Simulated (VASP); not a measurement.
Crystal: EuAs3.

```
Eu As
1.0
     4.69655   -3.81994    0.00000
     4.69655    3.81994    0.00000
    -2.16888    0.00000    5.33898
Eu As
2 6
Direct
  0.16509 0.16509 0.33146
  0.83491 0.83491 0.66854
  0.91027 0.36566 0.80123
  0.36566 0.91027 0.80123
  0.08973 0.63434 0.19877
  0.63434 0.08973 0.19877
  0.49202 0.49202 0.77964
  0.50798 0.50798 0.22036
```

The cell is a database's computed one.

| Property | Result |
| --- | --- |
| Program | VASP 6.6.1 |
| Task | single point |
| Functional | PBE |
| Potentials or basis | VASP PAW PBE potentials, release 64 (Eu, As) |
| Cutoff | 520 eV |
| k mesh | 5 × 5 × 5 |
| Occupations | fermi-dirac, width 0.05 eV |
| Spin | collinear spin, ferromagnetic start |
| Starting moments | [7.0, 7.0, 0.0, 0.0, 0.0, 0.0, 0.0, 0.0] μB |

On this cell: pressure 0.8 GPa; largest force 0.458 eV/Å; net moment 13.80 μB per cell; site moments Eu +6.54; As -0.02, +0.00 μB; band gap on the k mesh none (metal or under the smearing width).

The same run follows on a disturbed copy (atoms moved at random, drawn with an rms of 0.05 Å):

```
CELL_PARAMETERS angstrom
4.69655 -3.81994 0.00000
4.69655 3.81994 0.00000
-2.16888 0.00000 5.33898
ATOMIC_POSITIONS crystal
Eu 0.16334 0.16811 0.32958
Eu 0.82817 0.83821 0.66825
As 0.90723 0.36745 0.80998
As 0.36544 0.90729 0.80427
As 0.09274 0.63472 0.20063
As 0.63057 0.08482 0.20734
As 0.48772 0.50289 0.77989
As 0.51177 0.50884 0.22288
```

What changes?

The energy (extrapolated to zero smearing) moves by +8.3 meV/atom; pressure 1.1 GPa; largest force 1.013 eV/Å; net moment 13.80 μB per cell; site moments Eu +6.54; As -0.02, +0.00 μB; band gap on the k mesh none (metal or under the smearing width).

Forces in eV/Å, atoms in the order of the input:
```
Eu  -0.151  0.093  0.153
Eu   0.023 -0.179  0.045
As   0.103 -0.359 -0.488
As   0.360  0.919 -0.229
As   0.084  0.419  0.404
As   0.271 -0.235  0.150
As  -0.713 -0.601 -0.265
As   0.024 -0.057  0.231
```

Stress tensor (GPa, compression positive):
```
0.68 0.08 0.48
0.08 1.72 0.37
0.48 0.37 0.92
```

Caveats: spin-orbit coupling is left out, which moves the levels of the heavy elements; without U or exact exchange the f levels are misplaced, which can close gaps and shift moments and volumes.

Run times: of two timed runs behind this (PBE single point; inputs of 8 atoms), the shorter took 21 min of wall time and the longer 45 min, on one MPI rank of Intel Xeon Platinum 8259CL (Skylake/Cascade Lake). Launch command: `mpirun -np 1 vasp_std > vasp.out`. The hosts were shared with other jobs, which can slow a run.
